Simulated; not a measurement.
CaP2Rh2:

```
Rh Ca P
1.0
    -2.00778    2.00778    4.83372
     2.00778   -2.00778    4.83372
     2.00778    2.00778   -4.83372
Rh Ca P
2 1 2
Cartesian
  2.0078 0.0000 2.4169
  0.0000 2.0078 2.4169
  0.0000 0.0000 0.0000
  0.0000 0.0000 3.7168
  0.0000 0.0000 5.9506
```

The cell is a database's computed one.

| Item | Value |
| --- | --- |
| Program | unnamed code |
| Task | relaxation of cell and atoms |
| Functional | revPBE |
| Potentials or basis | built-in PAW |
| Cutoff | 420 eV (not typed: the program's choice for these potentials) |
| k mesh | 7 × 7 × 7 |
| Occupations | fermi-dirac, width 0.05 eV |
| Spin | no spin polarisation |

At the start: volume 15.59 Å³/atom.

Task: Where does the relaxation end?

Result: It ends after 6 steps and the volume is 16.13 Å³/atom (+3.5 %); space group I4/mmm (No. 139, to 0.05 Å).

Step by step:
| step | energy change (eV) | largest force (eV/Å) | volume (Å³) |
| --- | --- | --- | --- |
| 1 | 0.0000 | 0.0742 | 77.94 |
| 2 | -0.0358 | 0.1240 | 80.47 |
| 3 | -0.0372 | 0.0907 | 80.55 |
| 4 | -0.0378 | 0.0192 | 80.63 |
| 5 | -0.0378 | 0.0008 | 80.65 |
| 6 | -0.0389 | 0.0011 | 80.65 |

Final structure:
```cif
data_structure
_symmetry_space_group_name_H-M 'P 1'
_symmetry_Int_Tables_number 1
_cell_length_a 5.6795
_cell_length_b 5.6795
_cell_length_c 5.6795
_cell_angle_alpha 138.157
_cell_angle_beta 138.157
_cell_angle_gamma 60.663
_cell_volume 80.65
loop_
_atom_site_label
_atom_site_type_symbol
_atom_site_fract_x
_atom_site_fract_y
_atom_site_fract_z
_atom_site_occupancy
Rh1 Rh 0.25000 0.75000 0.50000 1
Rh2 Rh 0.75000 0.25000 0.50000 1
Ca1 Ca 0.00000 0.00000 0.00000 1
P1 P 0.38352 0.38352 0.00000 1
P2 P 0.61648 0.61648 0.00000 1
```

Caveat: the plane-wave basis is chosen anew once the cell has moved, so the energies of steps on either side of that aren't comparable; the PAW data sets come from PBE, with cores solved anew for the run's functional, which leaves a small shift of forces and pressure.

Timing: the revPBE cell relaxation behind this (5 atoms in its input) took 22 s (wall time) on 2 threads of Arm Neoverse V2, with a peak memory of 0.43 GiB. The command was `dft run input.yaml --threads 2 --pin off --max-ram 5632MiB --backend cpu --events-out ev --progress --plain --runs-dir out`. The host was shared, so the time is rough. The program was a development build.
